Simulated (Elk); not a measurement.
# ZrB2: equation of state with PBEsol

The system is ZrB2.

```
CELL_PARAMETERS angstrom
3.17000 0.00000 0.00000
-1.58500 2.74530 0.00000
0.00000 0.00000 3.53300
ATOMIC_POSITIONS crystal
Zr 0.00000 0.00000 0.00000
B 0.66667 0.33333 0.50000
B 0.33333 0.66667 0.50000
```

```yaml
Program: Elk 11.2.3 (patched build)
Task: equation of state
Functional: PBEsol
Potentials_or_basis: APW+lo converged
rgkmax: 10
k_mesh: 10 × 10 × 8
Occupations: fermi-dirac, width 0.05 eV
Spin: no spin polarisation
Muffin-tin_radii: Zr 2.33, B 1.61 bohr
gmaxvr: 20
lmaxapw: 10
lmaxo: 10
nrmtscf: 1.5
nxlo: 2
lorbcnd: yes
nempty: 8
epspot: 1e-06
epsengy: 1e-05
maxscl: 120
tforce: yes
```

* Equilibrium volume: 10.08 Å³/atom
* Bulk modulus at fixed shape and positions: 250 GPa
* Pressure derivative of the bulk modulus: 3.9

Energy against volume, from the lowest point:
```
volume (Å³/atom)  energy (meV/atom)
           9.634              16.50
           9.839               4.59
          10.044               0.00
          10.249               2.05
          10.454              10.10
          10.659              23.60
          10.864              42.02
```

All runs of the series together: 8.9 min on 8 threads of Intel(R) Xeon(R) Platinum 8259CL CPU @ 2.50GHz (Skylake/Cascade Lake), with other jobs on the host.

Caveat: the cell was scaled at fixed shape and fractional positions, which overstates the stiffness of a crystal with free parameters, most of all of layers and chains.
